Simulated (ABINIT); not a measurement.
Crystal: HgS.

```xyz
2
Lattice="0.0000 2.9259 2.9259 2.9259 0.0000 2.9259 2.9259 2.9259 0.0000" Properties=species:S:1:pos:R:3 pbc="T T T"
Hg    0.0000    0.0000    0.0000
S     4.3888    4.3888    4.3888
```

Measurements of this composition are mostly on another form, of space group No. 152.

Program: ABINIT 10.8.3 (patched build). Alike in all runs: task single point; no spin polarisation; cell as given; k mesh 5 × 5 × 5; smearing fermi-dirac 0.05 eV; the mesh is coarse, so values aren't converged. Hardware: 1 thread of Arm Neoverse V1, on a shared host.

**Question.** Order these runs on this cell by their wall time, lowest first.
A. level r2SCAN; potentials or basis JTH PAW PBE v2.0; cutoff (eV) 653; fine-grid cutoff 1251.72 eV
B. level LDA; potentials or basis JTH PAW LDA v2.0; cutoff (eV) 544; fine-grid cutoff 1088.46 eV
C. level PBEsol; potentials or basis JTH PAW PBE v2.0; cutoff (eV) 544; fine-grid cutoff 1088.46 eV

**Answer.** B (14 s), C (30 s), A (84 s).

Caveats: all runs use coarse meshes.

Runs at the PBE level aren't shown here.
